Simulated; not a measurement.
## Sb: the effect of functional

Crystal: Sb.

```
Sb
1.0
     3.30920    0.00000    0.00000
    -1.65460    2.86585    0.00000
     0.00000    0.00000    5.39623
Sb
2
Direct
  0.66667 0.33333 0.75000
  0.33333 0.66667 0.25000
```

This isn't the form of Sb at room conditions, which is rhombohedral.

The cell isn't the ideal one: volume scaled by 0.96.

Alike in all runs:

* Program: an electronic-structure code
* Task: single point
* Potentials or basis: all-electron LAPW, scalar-relativistic
* Basis error allowed: 0.001 eV/atom
* k mesh: 9 × 9 × 5
* Occupations: fermi-dirac, width 0.05 eV
* Spin: no spin polarisation

```csv
functional,cutoff,pressure (GPa)
LDA,163 eV (chosen from the basis error),?
PBEsol,163 eV (chosen from the basis error),1.1
r2SCAN,162 eV (chosen from the basis error),3.6
```

Problem. What does the run with functional LDA give?

Solution. Pressure -0.1 GPa.

Runs at the PBE level aren't shown here.

Timing: 3 timed runs behind this (inputs of 2 atoms) took 4.7 to 5.8 s of wall time each, on one thread of Intel Xeon Platinum 8488C (Sapphire Rapids). The hosts were shared with other jobs. The program was a development build.
